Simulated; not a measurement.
# Tb₂Al₃Pt, space group R-3m: a conversion between chain and input file

With the program's Python interface.

Contents of `tb2al3pt.yaml`:
```yaml
crystal:
  lattice:
    - [2.775203, 1.602264, 4.395397]
    - [-2.775203, 1.602264, 4.395397]
    - [0.0, -3.204529, 4.395397]
  atoms:
    - { symbol: Tb, position: [0.62504, 0.62504, 0.62504], spin: 6.0 }
    - { symbol: Tb, position: [0.37496, 0.37496, 0.37496], spin: 6.0 }
    - { symbol: Al, position: [0.0, 0.5, 0.0] }
    - { symbol: Al, position: [0.5, 0.0, 0.0] }
    - { symbol: Al, position: [0.0, 0.0, 0.5] }
    - { symbol: Pt, position: [0.0, 0.0, 0.0] }
magnetization:
  spin_polarized: true
kpoints:
  mp_grid: { grid: [5, 5, 5] }
hamiltonian:
  xc: lda
  pseudopotentials: { kind: nc, accuracy: standard }
scf:
  occupations: { method: gaussian, width: 0.05 }
output:
  forces: true
accuracy: high
relax:
  f_tol: 0.01
```

Run as a notebook:

```python
import dft as az

base = az.Calculation.from_yaml("tb2al3pt.yaml")
print(base.to_python())
```

    (
        az.Lattice.of(((2.775203, 1.602264, 4.395397), (-2.775203, 1.602264, 4.395397), (0.0, -3.204529, 4.395397)))
        .atom("Tb", (0.62504, 0.62504, 0.62504), moment=6.0)
        .atom("Tb", (0.37496, 0.37496, 0.37496), moment=6.0)
        .atom("Al", (0.0, 0.5, 0.0))
        .atom("Al", (0.5, 0.0, 0.0))
        .atom("Al", (0.0, 0.0, 0.5))
        .atom("Pt", (0.0, 0.0, 0.0))
        .calculation()
        .accuracy("high")
        .kpoints(5, 5, 5)
        .functional("lda")
        .pseudopotentials(kind="nc", accuracy="standard")
        .spin("collinear")
        .occupations(method="gaussian", width=0.05)
        .relax(force_tolerance=0.01)
        .forces()
    )

The input is only written out: it wasn't run, and its settings aren't tested. The structure comes from a database and needn't be a stable phase.

Time and hardware: the run behind this (6 atoms in its input) took 0.4 s of wall time on one thread of Arm Neoverse V2. The host was shared, and the program was a development build.
